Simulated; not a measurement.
## Sb: the effect of functional

Sb:

```
Sb
1.0
     0.00000    2.35533    2.35533
     2.35533    0.00000    2.35533
     2.35533    2.35533    0.00000
Sb
1
Direct
  0.00000 0.00000 0.00000
```

This isn't the form of Sb at room conditions, which is rhombohedral.

The cell isn't the ideal one: volume scaled by 0.98.

Alike in all runs:

```yaml
Program: an electronic-structure code
Task: single point
Potentials_or_basis: all-electron LAPW, scalar-relativistic
Cutoff: 159 eV (chosen from the basis error)
Basis_error_allowed: 0.001 eV/atom
k_mesh: 10 × 10 × 10
Occupations: fermi-dirac, width 0.05 eV
Spin: no spin polarisation
```

```csv
functional,pressure (GPa)
LDA,-1.1
PBEsol,?
r2SCAN,2.4
```

Q: What does the run with functional PBEsol give?

A: Pressure 0.0 GPa.

Timing: 3 timed runs behind this needed 3.3 to 4.8 s of wall time each, on one thread of Arm Neoverse V1. The hosts were shared, so the times are rough. The program was a development build.
